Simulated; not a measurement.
Runs of the program on InTe. Symmetry: Fm-3m, No. 225, cubic system. Conventional cell: a = 6.160 Å, b = 6.160 Å, c = 6.160 Å, α = 90.00°, β = 90.00°, γ = 90.00°. Around Te (site symmetry m-3m) lie 6 In at 3.08 Å. In (site symmetry m-3m) is surrounded by 6 Te at 3.08 Å.

| task | level | potentials or basis | spin | cell | k mesh | cutoff (eV) | smearing | basis error allowed | mesh quality | gap on the mesh (eV) | pressure (GPa) | moment (μB) |
| --- | --- | --- | --- | --- | --- | --- | --- | --- | --- | --- | --- | --- |
| single point | r2SCAN+rVV10 | all-electron PAW datasets made for the crystal | collinear, program default start | as given | 8 × 8 × 8 | 240 | fermi-dirac 0.05 eV | - | not flagged | none | (a) | 0.00 |
| single point | PBE | all-electron LAPW, scalar-relativistic | off | as given | 8 × 8 × 8 | 199 | fermi-dirac 0.05 eV | 0.001 eV/atom | not flagged | none | 3.0 | - |
| single point | PBE | all-electron LAPW, scalar-relativistic | off | as given | 4 × 4 × 4 | 183 | fermi-dirac 0.03 eV | 0.002 eV/atom | coarse | none | 2.5 | - |
| single point | PBEsol+D3(BJ)+ATM | all-electron PAW datasets made for the crystal | collinear, random start | as given | 8 × 8 × 8 | 240 | fermi-dirac 0.1 eV | - | not flagged | none | -1.8 | 0.00 |
| relaxation of the atoms | Slater exchange only | all-electron LAPW, point nuclei | off | atoms relaxed from: cell strained at random at fixed volume | 6 × 6 × 6 | - | fermi-dirac 0.05 eV | 0.0005 eV/atom | not flagged | - | 2.0 | - |
| single point | PBE | all-electron LAPW, scalar-relativistic | off | atoms moved at random, drawn with an rms of 0.05 Å | 8 × 8 × 8 | 209 | fermi-dirac 0.05 eV | 0.001 eV/atom | not flagged | none | 3.1 | - |

Question: Fill in the values left out.

Answer: (a) 0.9.

Caveats: some runs use coarse meshes; pairwise dispersion overbinds metals, which lowers pressure and volume (some runs); the starting moments weren't kept (some runs); the relaxation stopped at its first step, so nothing moved (some runs).

A k mesh can miss the band edges, and the runs leave out spin-orbit coupling on In, Te.

A gap of «none» marks a metal or a gap under the smearing width.

The runs don't all hold the same shells in valence.

Cost: 6 timed runs behind this (inputs of 2 atoms) took 4.1 to 87 s of wall time each (median 31 s), on one thread of Arm Neoverse V2 or Intel Xeon Platinum 8259CL (Skylake/Cascade Lake). Launch command: `dft run input.yaml --threads 1 --pin off --max-ram 2560MiB --backend cpu --events-out ev --progress --plain --runs-dir out`. The hosts were shared with other jobs. The program was a development build.
